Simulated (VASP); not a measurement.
# AgI: forms and broadenings of the independent-particle spectrum

AgI, F-43m (no. 216), 2 atoms in the cell. PBE, independent-particle dielectric function; PAW potentials I, Ag (PBE set).

## Input

INCAR.step1:
```
SYSTEM = AgI
PREC = Accurate
ENCUT = 290
ISMEAR = 0
SIGMA = 0.02
EDIFF = 1E-8
LASPH = .True.
KPAR = 4
LWAVE = .False.
LCHARG = .False.
LEPSILON = .True.
```

INCAR.step2, as INCAR.step1 but for:
```
- LWAVE = .False.
- LEPSILON = .True.
+ LWAVE = .True.
+ NBANDS = 41
```

INCAR.step3:
```
SYSTEM = AgI
PREC = Accurate
ENCUT = 290
ISMEAR = 0
SIGMA = 0.02
EDIFF = 1E-7
LASPH = .True.
KPAR = 4
LWAVE = .False.
LCHARG = .False.
LOPTICS = .True.
NBANDS = 41
NEDOS = 2000
CSHIFT = 0.1
ALGO = None
NELM = 1
ISTART = 1
```

INCAR.step4, as INCAR.step3 but for:
```
+ LNABLA = .True.
```

INCAR.step5, as INCAR.step4 but for:
```
- LNABLA = .True.
+ LPEAD = .True.
+ IPEAD = 1
```

INCAR.step6, as INCAR.step5 but for:
```
- IPEAD = 1
+ IPEAD = 2
```

INCAR.step7 changes the same tag again: IPEAD = 4.

INCAR.step8, as INCAR.step7 but for:
```
- CSHIFT = 0.1
- LPEAD = .True.
- IPEAD = 4
+ CSHIFT = 0.01
```

INCAR.step9, as INCAR.step8 but for:
```
- CSHIFT = 0.01
+ CSHIFT = 0.05
```

INCAR.step10 changes the same tag again: CSHIFT = 0.03.

INCAR.step11, as INCAR.step10 but for:
```
- ISMEAR = 0
- CSHIFT = 0.03
+ ISMEAR = -5
+ CSHIFT = 0.1
```

INCAR.step12, as INCAR.step11 but for:
```
- ISMEAR = -5
- SIGMA = 0.02
+ ISMEAR = 0
+ SIGMA = 0.2
```

INCAR.step13, as INCAR.step12 but for:
```
- SIGMA = 0.2
+ SIGMA = 0.02
+ OMEGAMAX = 12
```

INCAR.step14, as INCAR.step13 but for:
```
- OMEGAMAX = 12
+ OMEGAMAX = 60
```

KPOINTS:
```
k-points
0
Gamma
  10 10 10
```

POSCAR:
```
AgI
1.0
    0.0000000000      3.2365000000      3.2365000000
    3.2365000000      0.0000000000      3.2365000000
    3.2365000000      3.2365000000      0.0000000000
I Ag
1 1
Direct
    0.7500000000      0.7500000000      0.7500000000
    0.0000000000      0.0000000000      0.0000000000
```

Commands (each step's output is kept before the next begins):
```
cat potpaw_PBE.64/I/POTCAR potpaw_PBE.64/Ag/POTCAR > POTCAR
cp INCAR.step1 INCAR
mpirun -np 4 vasp_std > vasp.out
rm WAVECAR CHG
cp INCAR.step2 INCAR
mpirun -np 4 vasp_std > vasp.out
cp INCAR.step3 INCAR
mpirun -np 4 vasp_std > vasp.out
cp INCAR.step4 INCAR
mpirun -np 4 vasp_std > vasp.out
cp INCAR.step5 INCAR
mpirun -np 4 vasp_std > vasp.out
cp INCAR.step6 INCAR
mpirun -np 4 vasp_std > vasp.out
cp INCAR.step7 INCAR
mpirun -np 4 vasp_std > vasp.out
cp INCAR.step8 INCAR
mpirun -np 4 vasp_std > vasp.out
cp INCAR.step9 INCAR
mpirun -np 4 vasp_std > vasp.out
cp INCAR.step10 INCAR
mpirun -np 4 vasp_std > vasp.out
cp INCAR.step11 INCAR
mpirun -np 4 vasp_std > vasp.out
cp INCAR.step12 INCAR
mpirun -np 4 vasp_std > vasp.out
cp INCAR.step13 INCAR
mpirun -np 4 vasp_std > vasp.out
cp INCAR.step14 INCAR
mpirun -np 4 vasp_std > vasp.out
```

## Result

- Direct gap on the mesh (eV): 1.33
- Gap on the mesh (eV): 1.33
- Bands: 41

One ground state, settings moved in the last step alone:

| Settings | ε at zero frequency | Mean energy of the absorption, weighted by Im ε (eV) | Time (s) |
|---|---|---|---|
| longitudinal form, CSHIFT 0.1 | 5.63 | 6.51 | 5 |
| transversal form (LNABLA) | 5.79 | 6.50 | 5 |
| finite differences (LPEAD), order 1 | 5.38 | 6.63 | 8 |
| finite differences (LPEAD), order 2 | 5.56 | 6.54 | 10 |
| finite differences (LPEAD), order 4 | 5.59 | 6.52 | 14 |
| CSHIFT 0.01 | 5.64 | 6.53 | 5 |
| CSHIFT 0.05 | 5.64 | 6.51 | 5 |
| CSHIFT 0.03 | 5.64 | 6.51 | 5 |
| tetrahedron method | 5.53 | 6.56 | 5 |
| SIGMA 0.2 | 5.64 | 6.51 | 6 |
| OMEGAMAX 12, which cuts the spectrum short | 5.29 | 6.49 | 5 |
| OMEGAMAX 60 | 5.63 | 6.51 | 5 |

The mean energy covers the spectrum up to 12 eV.

On the same mesh, density-functional perturbation theory with local fields gives ε = 5.35.

Limits: Spin-orbit coupling is left out, which can matter with atoms this heavy.

VASP 6.6.1 took 291 s on 4 cores (Intel Xeon Platinum 8259CL @ 2.50GHz (Skylake/Cascade Lake)), a shared host.
